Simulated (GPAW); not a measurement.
# BaO (Fm-3m) in GPAW: notebook

Runs on BaO. Level: PBE. Tasks: dielectric tensor.

Program: GPAW 26.7.0. These are calculated values, not measurements. Logs are shortened: lines on timing, memory, paths and dates and some standing lists are left out, and cuts for length are marked. The log counts tension as positive stress, the text compression.

## Step 1: Starting point

Symmetry: Fm-3m, No. 225, cubic system. The conventional cell has a = 5.536 Å, b = 5.536 Å, c = 5.536 Å, α = 90.00°, β = 90.00°, γ = 90.00°. Ba (site symmetry m-3m) has 6 O at 2.77 Å as nearest neighbours. Around O (site symmetry m-3m) lie 6 Ba at 2.77 Å.

## Step 2: Dielectric tensor, PBE

Contents of run.py:

```python
import numpy as np
from ase import Atoms
from ase.dft.bandgap import bandgap
from ase.io import write
from gpaw import GPAW, PW
from gpaw.response.df import DielectricFunction

atoms = Atoms(['Ba', 'O'],
              cell=[[0.0, 2.7682124513, 2.7682124513],
                    [2.7682124513, 0.0, 2.7682124513],
                    [2.7682124513, 2.7682124513, 0.0]],
              scaled_positions=[[0.0, 0.0, 0.0],
                                [0.5, 0.5, 0.5]],
              pbc=True)

calc = GPAW(mode=PW(600),
            xc='PBE',
            kpts={'size': (7, 7, 7), 'gamma': True},
            occupations={'name': 'fermi-dirac', 'width': 0.001},
            nbands=16,
            convergence={'density': 1e-06},
            maxiter=150,
            txt='gpaw.txt')
atoms.calc = calc
energy = atoms.get_potential_energy()
calc.write('gs.gpw')
write('result.traj', atoms)
print(f'Energy: {energy:.6f} eV')
print('Fermi level:', round(calc.get_fermi_level(), 4), 'eV')
print(f'Gap: {bandgap(calc)[0]:.4f} eV, direct: {bandgap(calc, direct=True)[0]:.4f} eV')

for size in [(21, 21, 21)]:
    name = 'x'.join(str(n) for n in size)
    dense = calc.fixed_density(kpts={'size': size, 'gamma': True},
                               nbands=34, convergence={'bands': 28, 'eigenstates': 1e-7},
                               update_fermi_level=True, txt=f'dense-{name}.txt')
    dense.write(f'{name}.gpw', mode='all')
    df = DielectricFunction(f'{name}.gpw', frequencies=np.array([0.0]), hilbert=False, eta=0.001,
                            ecut=80, nbands=28, intraband=False, txt=f'df-{name}.txt')
    for xc in ['RPA']:
        for direction in ['x', 'y', 'z', [0, 1, 1], [1, 0, 1], [1, 1, 0]]:
            e0, e = df.get_macroscopic_dielectric_constant(xc=xc, direction=direction)
            print(f'{name} {xc} {direction}: {e0:.4f} without, {e:.4f} with local fields')
```

Potentials or basis: GPAW PAW data sets (gpaw-data 1.2.1), pw.

Launch:

```bash
OMP_NUM_THREADS=1 python run.py
```

gpaw.txt:

```text
__  _  _
 | _ |_)|_||  |
 |__||  | ||/\| - 26.7.0

Input parameters:
  mode=PW(ecut=600.0),
  convergence={'density': 1e-06},
  kpts=MonkhorstPack(size=(7, 7, 7), gamma=True),
  maxiter=150,
  nbands=16,
  occupations=Occupations(name='fermi-dirac', width=0.001),
  xc=XC(name='PBE')

Diagonalizing LCAO Hamiltonian
Converting LCAO to pw mode

                O

       Ba

Atoms  # Å, Bohr magnetons
|   | symbol |        x |        y |        z |    initial magnetic moments |
|---|--------|----------|----------|----------|-----------------------------|
| 0 |     Ba | 0.000000 | 0.000000 | 0.000000 | ( 0.0000,  0.0000,  0.0000) |
| 1 |      O | 2.768212 | 2.768212 | 2.768212 | ( 0.0000,  0.0000,  0.0000) |

Unit cell  # Å
| periodic |        x |        y |        z |  lengths |    angles |
|----------|----------|----------|----------|----------|-----------|
|      yes | 0.000000 | 2.768212 | 2.768212 | 3.914844 | 60.000000 |
|      yes | 2.768212 | 0.000000 | 2.768212 | 3.914844 | 60.000000 |
|      yes | 2.768212 | 2.768212 | 0.000000 | 3.914844 | 60.000000 |

Number of symmetries: 48
Symmetry operations  # r_c * U_cc + t_c -> r_c
|    | kind |            matrix            |
|----|------|------------------------------|
|  0 |  σ   |  1, 0, 0,  1, 0,-1,  1,-1, 0 |
|  1 |  C2  |  1, 0, 0,  1,-1, 0,  1, 0,-1 |
|  2 |  E   |  1, 0, 0,  0, 1, 0,  0, 0, 1 |
|  3 |  σ   |  1, 0, 0,  0, 0, 1,  0, 1, 0 |
|  4 |  C4  |  1, 0,-1,  1, 0, 0,  1,-1, 0 |
|  5 |  S6  |  1, 0,-1,  1,-1, 0,  1, 0, 0 |
|  6 |  σ   |  1, 0,-1,  0, 1,-1,  0, 0,-1 |
|  7 |  C3  |  1, 0,-1,  0, 0,-1,  0, 1,-1 |
|  8 |  S6  |  1,-1, 0,  1, 0, 0,  1, 0,-1 |
|  9 |  C4  |  1,-1, 0,  1, 0,-1,  1, 0, 0 |
| 10 |  C3  |  1,-1, 0,  0,-1, 1,  0,-1, 0 |
| 11 |  σ   |  1,-1, 0,  0,-1, 0,  0,-1, 1 |
| 12 |  σ   |  0, 1, 0,  1, 0, 0,  0, 0, 1 |
| 13 |  C4  |  0, 1, 0,  0, 1,-1, -1, 1, 0 |
| 14 |  C3  |  0, 1, 0,  0, 0, 1,  1, 0, 0 |
| 15 |  S6  |  0, 1, 0, -1, 1, 0,  0, 1,-1 |
| 16 |  C2  |  0, 1,-1,  1, 0,-1,  0, 0,-1 |
| 17 |  σ   |  0, 1,-1,  0, 1, 0, -1, 1, 0 |
| 18 |  S4  |  0, 1,-1,  0, 0,-1,  1, 0,-1 |
| 19 |  C4  |  0, 1,-1, -1, 1, 0,  0, 1, 0 |
| 20 |  C3  |  0, 0, 1,  1, 0, 0,  0, 1, 0 |
| 21 |  σ   |  0, 0, 1,  0, 1, 0,  1, 0, 0 |
| 22 |  S6  |  0, 0, 1,  0,-1, 1, -1, 0, 1 |
| 23 |  C4  |  0, 0, 1, -1, 0, 1,  0,-1, 1 |
| 24 |  S4  |  0, 0,-1,  1, 0,-1,  0, 1,-1 |
| 25 |  C3  |  0, 0,-1,  0, 1,-1,  1, 0,-1 |
| 26 |  C2  |  0, 0,-1,  0,-1, 0, -1, 0, 0 |
| 27 |  S6  |  0, 0,-1, -1, 0, 0,  0,-1, 0 |
| 28 |  S4  |  0,-1, 1,  1,-1, 0,  0,-1, 0 |
| 29 |  C4  |  0,-1, 1,  0, 0, 1, -1, 0, 1 |
| 30 |  C2  |  0,-1, 1,  0,-1, 0,  1,-1, 0 |
| 31 |  σ   |  0,-1, 1, -1, 0, 1,  0, 0, 1 |
| 32 |  C3  |  0,-1, 0,  1,-1, 0,  0,-1, 1 |
| 33 |  S6  |  0,-1, 0,  0, 0,-1, -1, 0, 0 |
| 34 |  S4  |  0,-1, 0,  0,-1, 1,  1,-1, 0 |
| 35 |  C2  |  0,-1, 0, -1, 0, 0,  0, 0,-1 |
| 36 |  C2  | -1, 1, 0,  0, 1, 0,  0, 1,-1 |
| 37 |  S6  | -1, 1, 0,  0, 1,-1,  0, 1, 0 |
| 38 |  S4  | -1, 1, 0, -1, 0, 1, -1, 0, 0 |
| 39 |  C3  | -1, 1, 0, -1, 0, 0, -1, 0, 1 |
| 40 |  S6  | -1, 0, 1,  0, 0, 1,  0,-1, 1 |
| 41 |  C2  | -1, 0, 1,  0,-1, 1,  0, 0, 1 |
| 42 |  C3  | -1, 0, 1, -1, 1, 0, -1, 0, 0 |
| 43 |  S4  | -1, 0, 1, -1, 0, 0, -1, 1, 0 |
| 44 |  C2  | -1, 0, 0,  0, 0,-1,  0,-1, 0 |
| 45 |  i   | -1, 0, 0,  0,-1, 0,  0, 0,-1 |
| 46 |  σ   | -1, 0, 0, -1, 1, 0, -1, 0, 1 |
| 47 |  C2  | -1, 0, 0, -1, 0, 1, -1, 1, 0 |

BZ-sampling:
  Number of BZ points: 343
  Number of IBZ points: 20

  Monkhorst-Pack size: [7, 7, 7]
  Monkhorst-Pack shift: [0, 0, 0]

K-points  # in reciprocal-cell coordinates
|     |                                coordinates |     weight |
|-----|--------------------------------------------|------------|
|   0 | (  0.00000000,   0.00000000,   0.00000000) | 0.00291545 |
|   1 | (  0.14285714,   0.14285714,   0.00000000) | 0.01749271 |
|   2 | (  0.14285714,   0.14285714,   0.14285714) | 0.02332362 |
|   3 | (  0.28571429,   0.14285714,   0.14285714) | 0.03498542 |
|   4 | (  0.28571429,   0.28571429,   0.00000000) | 0.01749271 |
|   5 | (  0.28571429,   0.28571429,   0.14285714) | 0.06997085 |
|   6 | (  0.28571429,   0.28571429,   0.28571429) | 0.02332362 |
|   7 | (  0.42857143,  -0.28571429,  -0.28571429) | 0.03498542 |
|   8 | (  0.42857143,   0.28571429,  -0.42857143) | 0.13994169 |
|   9 | (  0.42857143,   0.28571429,  -0.28571429) | 0.06997085 |
| ... |                                            |            |
|  19 | (  0.42857143,   0.42857143,   0.42857143) | 0.02332362 |

Plane wave coefficients: 1427
Cutoff: 600.0 eV

Spin-components: 1 (collinear spins)
Bands:           16
Projectors:      11
Spin-degeneracy: 2
Datatype:        complex128

Parallelization:
  kpt:    1
  domain: 1
  band:   1

Density:
  Valence electrons: 16.0
  Components: 1
  Grid points: [24 24 24]
  Charge: 0.0  # |e|

Potential:
  Grid points: [24 24 24]

species:
  Ba:
    name:    Barium
    Z:       56.0
    valence: 10
    core:    46
    charge:  0.0  # [|e|]
    compensation charges:
      type: gauss
      rc: 0.37  # [Å]
      lmax: 2
    cutoffs:
      filter: 2.06  # [Å]
      core: 2.33  # [Å]
    projectors
    | kind |    occ | energy [eV] | rcut [Å] |
    |------|--------|-------------|----------|
    |   5s |  2.000 |     -33.644 |    1.164 |
    |   6s |  2.000 |      -3.229 |    1.164 |
    |   5p |  6.000 |     -18.744 |    1.164 |
    |    p |        |       0.000 |    1.164 |
    |    d |        |       0.000 |    1.164 |
    |    d |        |      27.211 |    1.164 |

    Using partial waves for Ba as LCAO basis

  O:
    name:    Oxygen
    Z:       8.0
    valence: 6
    core:    2
    charge:  0.0  # [|e|]
    compensation charges:
      type: gauss
      rc: 0.21  # [Å]
      lmax: 2
    cutoffs:
      filter: 1.17  # [Å]
      core: 0.83  # [Å]
    projectors
    | kind |    occ | energy [eV] | rcut [Å] |
    |------|--------|-------------|----------|
    |   2s |  2.000 |     -23.961 |    0.688 |
    |   2p |  4.000 |      -9.029 |    0.598 |
    |    s |        |       3.251 |    0.688 |
    |    p |        |      18.182 |    0.598 |
    |    d |        |       0.000 |    0.619 |

    Using partial waves for O as LCAO basis

Reference energy: -223318.694812  # eV

eigensolver:
  PPCG
  Converge bands: occupied
  niter=2

density mixing:
  MSR1-Mixer
  Pratt-step length: 0.05
  Maximum mixing coefficient: 0.75
  Old densities: 10
  SVD Regularization: 0.005
  Good broyden scale: 1.0
  Trust region scale: 1.0
  Backstep threshold: 4.0
  History deletion threshold: 6.0
  Fourier metric: weight=20.0, sigma=0.015

occupation numbers:
  Fermi-Dirac:
    width: 0.0010  # eV

poisson solver:
  ecut: 4800.0  # eV

xc functional:
  name: PBE with 2 nearest neighbor stencil

convergence criteria:
- Maximum integral of absolute [dens]ity change: 1e-06 electrons / valence electron
- Maximum [total energy] change in last 3 cyles: 0.0005 eV / valence electron
- Maximum integral of absolute [eigenst]ate change: 4e-08 eV^2 / valence electron
maximum number of iterations: 150

SCF iterations
|iter     | |      energy | eigst |  dens |
|---------|-|-------------|-------|-------|
|iter:   1| |  -13.762107 | +0.29 |       |
|iter:   2| |  -13.185239 | -2.02 | -0.89 |
|iter:   3| |  -11.969054 | -1.32 | -0.95 |
|iter:   4| |  -11.930021 | -2.34 | -1.38 |
|iter:   5| |  -11.932037 | -3.10 | -1.62 |
|iter:   6| |  -11.931050c| -4.20 | -2.35 |
|iter:   7| |  -11.931251c| -4.65 | -2.76 |
|iter:   8| |  -11.931250c| -6.44 | -3.43 |
|iter:   9| |  -11.931250c| -7.24 | -4.06 |
|iter:  10| |  -11.931250c| -7.87c| -4.84 |
|iter:  11| |  -11.931250c| -8.41c| -5.30 |
|iter:  12| |  -11.931250c| -9.61c| -6.29c|

Converged in 12 steps
Energy contributions relative to reference atoms: (reference = -223318.694812)

Energy contributions:
  Kinetic:          14.526947
  Coulomb:         -11.946934
  Zero:              0.099334
  External:          0.000000
  Xc:              -14.610597
  Entropy:          -0.000000
  Spinorbit:         0.000000
  ----------------------------
  Free energy:     -11.931250
  Extrapolated:    -11.931250

dipole moment: (-33.502255, -33.502255, -33.502255)  # |e|*Ang

Fermi level: 7.654
Eigenvalues  # (at kpt = [0.000, 0.000, 0.000])
| band index |      eig [eV] | occ [0-2] |
|------------|---------------|-----------|
|          0 |       -18.731 |     2.000 |
|          1 |        -7.857 |     2.000 |
|          2 |        -3.273 |     2.000 |
|          3 |        -3.273 |     2.000 |
|          4 |        -3.273 |     2.000 |
|          5 |         6.763 |     2.000 |
[... 8 lines left out ...]
|         14 |        16.831 |     0.000 |
|         15 |        25.587 |     0.000 |

Gap: 2.130 eV
Transition (v -> c):
  (s=0, k=15, n=7, [0.43, 0.43, -0.14]) -> (s=0, k=16, n=8, [0.43, 0.43, 0.00])
Direct/indirect transitions are different
Direct gap: 2.276 eV
Transition at: (s=0, k=16, n=7, [0.43, 0.43, 0.00])
# Writing to gs.gpw (mode='')
```

Wall time 5.4 min (1 thread of Arm Neoverse V1, shared host); peak memory 0.62 GiB.

Results:

```
Free energy                             : -11.9313 eV
Band gap on the k mesh                  : 2.13 eV, indirect (least direct gap 2.28 eV)
Electronic dielectric tensor (diagonal) : 4.02
```

Electronic dielectric tensor:
```
4.02 0.00 0.00
0.00 4.02 0.00
0.00 0.00 4.02
```

Caveat: the long-wavelength limit can be off by a per cent or two; spin-orbit coupling is left out, which moves the levels of the heavy elements; an odd mesh through Γ misses points on the zone boundary, where band edges often lie.

## Step 3: Dielectric tensor, PBE

This run uses another cell than the first one, of 21.63 Å³/atom, 1.020 times its volume.

Changes to run.py since step 2:

```diff
@@ -8,5 +8,5 @@
 atoms = Atoms(['Ba', 'O'],
-              cell=[[0.0, 2.7682124513, 2.7682124513],
-                    [2.7682124513, 0.0, 2.7682124513],
-                    [2.7682124513, 2.7682124513, 0.0]],
+              cell=[[0.0, 2.7861883605, 2.7861883605],
+                    [2.7861883605, 0.0, 2.7861883605],
+                    [2.7861883605, 2.7861883605, 0.0]],
               scaled_positions=[[0.0, 0.0, 0.0],
```

Potentials or basis: GPAW PAW data sets (gpaw-data 1.2.1), pw.

Launch:

```bash
OMP_NUM_THREADS=1 python run.py
```

gpaw.txt:

```text
__  _  _
 | _ |_)|_||  |
 |__||  | ||/\| - 26.7.0

Input parameters:
  mode=PW(ecut=600.0),
  convergence={'density': 1e-06},
  kpts=MonkhorstPack(size=(7, 7, 7), gamma=True),
  maxiter=150,
  nbands=16,
  occupations=Occupations(name='fermi-dirac', width=0.001),
  xc=XC(name='PBE')

Diagonalizing LCAO Hamiltonian
Converting LCAO to pw mode

                O

       Ba

Atoms  # Å, Bohr magnetons
|   | symbol |        x |        y |        z |    initial magnetic moments |
|---|--------|----------|----------|----------|-----------------------------|
| 0 |     Ba | 0.000000 | 0.000000 | 0.000000 | ( 0.0000,  0.0000,  0.0000) |
| 1 |      O | 2.786188 | 2.786188 | 2.786188 | ( 0.0000,  0.0000,  0.0000) |

Unit cell  # Å
| periodic |        x |        y |        z |  lengths |    angles |
|----------|----------|----------|----------|----------|-----------|
|      yes | 0.000000 | 2.786188 | 2.786188 | 3.940265 | 60.000000 |
|      yes | 2.786188 | 0.000000 | 2.786188 | 3.940265 | 60.000000 |
|      yes | 2.786188 | 2.786188 | 0.000000 | 3.940265 | 60.000000 |

Number of symmetries: 48
Symmetry operations  # r_c * U_cc + t_c -> r_c
|    | kind |            matrix            |
|----|------|------------------------------|
|  0 |  σ   |  1, 0, 0,  1, 0,-1,  1,-1, 0 |
|  1 |  C2  |  1, 0, 0,  1,-1, 0,  1, 0,-1 |
|  2 |  E   |  1, 0, 0,  0, 1, 0,  0, 0, 1 |
|  3 |  σ   |  1, 0, 0,  0, 0, 1,  0, 1, 0 |
|  4 |  C4  |  1, 0,-1,  1, 0, 0,  1,-1, 0 |
|  5 |  S6  |  1, 0,-1,  1,-1, 0,  1, 0, 0 |
|  6 |  σ   |  1, 0,-1,  0, 1,-1,  0, 0,-1 |
|  7 |  C3  |  1, 0,-1,  0, 0,-1,  0, 1,-1 |
|  8 |  S6  |  1,-1, 0,  1, 0, 0,  1, 0,-1 |
|  9 |  C4  |  1,-1, 0,  1, 0,-1,  1, 0, 0 |
| 10 |  C3  |  1,-1, 0,  0,-1, 1,  0,-1, 0 |
| 11 |  σ   |  1,-1, 0,  0,-1, 0,  0,-1, 1 |
| 12 |  σ   |  0, 1, 0,  1, 0, 0,  0, 0, 1 |
| 13 |  C4  |  0, 1, 0,  0, 1,-1, -1, 1, 0 |
| 14 |  C3  |  0, 1, 0,  0, 0, 1,  1, 0, 0 |
| 15 |  S6  |  0, 1, 0, -1, 1, 0,  0, 1,-1 |
| 16 |  C2  |  0, 1,-1,  1, 0,-1,  0, 0,-1 |
| 17 |  σ   |  0, 1,-1,  0, 1, 0, -1, 1, 0 |
| 18 |  S4  |  0, 1,-1,  0, 0,-1,  1, 0,-1 |
| 19 |  C4  |  0, 1,-1, -1, 1, 0,  0, 1, 0 |
| 20 |  C3  |  0, 0, 1,  1, 0, 0,  0, 1, 0 |
| 21 |  σ   |  0, 0, 1,  0, 1, 0,  1, 0, 0 |
| 22 |  S6  |  0, 0, 1,  0,-1, 1, -1, 0, 1 |
| 23 |  C4  |  0, 0, 1, -1, 0, 1,  0,-1, 1 |
| 24 |  S4  |  0, 0,-1,  1, 0,-1,  0, 1,-1 |
| 25 |  C3  |  0, 0,-1,  0, 1,-1,  1, 0,-1 |
| 26 |  C2  |  0, 0,-1,  0,-1, 0, -1, 0, 0 |
| 27 |  S6  |  0, 0,-1, -1, 0, 0,  0,-1, 0 |
| 28 |  S4  |  0,-1, 1,  1,-1, 0,  0,-1, 0 |
| 29 |  C4  |  0,-1, 1,  0, 0, 1, -1, 0, 1 |
| 30 |  C2  |  0,-1, 1,  0,-1, 0,  1,-1, 0 |
| 31 |  σ   |  0,-1, 1, -1, 0, 1,  0, 0, 1 |
[... 93 lines left out ...]
    core:    2
    charge:  0.0  # [|e|]
    compensation charges:
      type: gauss
      rc: 0.21  # [Å]
      lmax: 2
    cutoffs:
      filter: 1.17  # [Å]
      core: 0.83  # [Å]
    projectors
    | kind |    occ | energy [eV] | rcut [Å] |
    |------|--------|-------------|----------|
    |   2s |  2.000 |     -23.961 |    0.688 |
    |   2p |  4.000 |      -9.029 |    0.598 |
    |    s |        |       3.251 |    0.688 |
    |    p |        |      18.182 |    0.598 |
    |    d |        |       0.000 |    0.619 |

    Using partial waves for O as LCAO basis

Reference energy: -223318.694812  # eV

eigensolver:
  PPCG
  Converge bands: occupied
  niter=2

density mixing:
  MSR1-Mixer
  Pratt-step length: 0.05
  Maximum mixing coefficient: 0.75
  Old densities: 10
  SVD Regularization: 0.005
  Good broyden scale: 1.0
  Trust region scale: 1.0
  Backstep threshold: 4.0
  History deletion threshold: 6.0
  Fourier metric: weight=20.0, sigma=0.015

occupation numbers:
  Fermi-Dirac:
    width: 0.0010  # eV

poisson solver:
  ecut: 4800.0  # eV

xc functional:
  name: PBE with 2 nearest neighbor stencil

convergence criteria:
- Maximum integral of absolute [dens]ity change: 1e-06 electrons / valence electron
- Maximum [total energy] change in last 3 cyles: 0.0005 eV / valence electron
- Maximum integral of absolute [eigenst]ate change: 4e-08 eV^2 / valence electron
maximum number of iterations: 150

SCF iterations
|iter     | |      energy | eigst |  dens |
|---------|-|-------------|-------|-------|
|iter:   1| |  -13.768176 | +0.29 |       |
|iter:   2| |  -13.190222 | -1.99 | -0.89 |
|iter:   3| |  -11.980320 | -1.33 | -0.95 |
|iter:   4| |  -11.940459 | -2.33 | -1.38 |
|iter:   5| |  -11.942369 | -3.08 | -1.61 |
|iter:   6| |  -11.941325c| -4.18 | -2.34 |
|iter:   7| |  -11.941536c| -4.62 | -2.75 |
|iter:   8| |  -11.941534c| -6.41 | -3.41 |
|iter:   9| |  -11.941535c| -7.20 | -4.04 |
|iter:  10| |  -11.941535c| -7.84c| -4.83 |
|iter:  11| |  -11.941535c| -8.37c| -5.28 |
|iter:  12| |  -11.941535c| -9.57c| -6.28c|

Converged in 12 steps
Energy contributions relative to reference atoms: (reference = -223318.694812)

Energy contributions:
  Kinetic:          13.093906
  Coulomb:         -10.817144
  Zero:              0.101674
  External:          0.000000
  Xc:              -14.319971
  Entropy:          -0.000000
  Spinorbit:         0.000000
  ----------------------------
  Free energy:     -11.941535
  Extrapolated:    -11.941535

dipole moment: (-33.718255, -33.718255, -33.718255)  # |e|*Ang

Fermi level: 7.367
Eigenvalues  # (at kpt = [0.000, 0.000, 0.000])
| band index |      eig [eV] | occ [0-2] |
|------------|---------------|-----------|
|          0 |       -18.967 |     2.000 |
|          1 |        -8.035 |     2.000 |
|          2 |        -3.546 |     2.000 |
|          3 |        -3.546 |     2.000 |
|          4 |        -3.546 |     2.000 |
|          5 |         6.577 |     2.000 |
[... 8 lines left out ...]
|         14 |        16.591 |     0.000 |
|         15 |        25.185 |     0.000 |

Gap: 2.189 eV
Transition (v -> c):
  (s=0, k=15, n=7, [0.43, 0.43, -0.14]) -> (s=0, k=16, n=8, [0.43, 0.43, 0.00])
Direct/indirect transitions are different
Direct gap: 2.308 eV
Transition at: (s=0, k=16, n=7, [0.43, 0.43, 0.00])
# Writing to gs.gpw (mode='')
```

df-21x21x21.txt:

```text
FrequencyGridDescriptor(from 0.000 to 0.000 eV, 1 points)
FrequencyGridDescriptor(from 0.000 to 0.000 eV, 1 points)

Calculating chi0 body with:
    Ground state adapter containing:
    Number of spins: 1
    Number of kpoints: 9261
    Number of irreducible kpoints: 286
    Number of completely occupied states: 8
    Number of partially occupied states: 8

    Linear response parametrization:
    q_c: [0.0, 0.0, 0.0]
    Number of frequency points: 1
    Planewave cutoff: 80.0
    Number of bands: 28
    Number of planewaves: 65
    Broadening (eta): 0.001

Integrating chi0 body.

Symmetries of q_c:
    Direct symmetries (Uq -> q): 48
    Indirect symmetries (TUq -> q): 0
In total 48 allowed symmetries.

Integral kind: response function

Calculating chi0 optical extensions with:
    Ground state adapter containing:
    Number of spins: 1
    Number of kpoints: 9261
    Number of irreducible kpoints: 286
    Number of completely occupied states: 8
    Number of partially occupied states: 8

    Linear response parametrization:
    Number of frequency points: 1
    Planewave cutoff: 80.0
    Number of bands: 28
    Number of planewaves: 65
    Broadening (eta): 0.001
Integrating chi0 head and wings.

Symmetries of q_c:
    Direct symmetries (Uq -> q): 48
    Indirect symmetries (TUq -> q): 0
In total 48 allowed symmetries.

Integral kind: response function wings

Finished calculating chi0
```

Run time: 5.5 min. Hardware: 1 thread of Arm Neoverse V1, shared host; peak memory 0.62 GiB.

What came out:

```yaml
Free_energy: -11.9415 eV
Band_gap_on_the_k_mesh: 2.19 eV, indirect (least direct gap 2.31 eV)
Electronic_dielectric_tensor_diagonal: 4.00
```

Electronic dielectric tensor:
```
4.00 0.00 0.00
0.00 4.00 0.00
0.00 0.00 4.00
```

Caveat: the long-wavelength limit can be off by a per cent or two; spin-orbit coupling is left out, which moves the levels of the heavy elements; an odd mesh through Γ misses points on the zone boundary, where band edges often lie. As with any semilocal functional, this PBE gap is likely too small.

(Continued in part 2 of 2.)
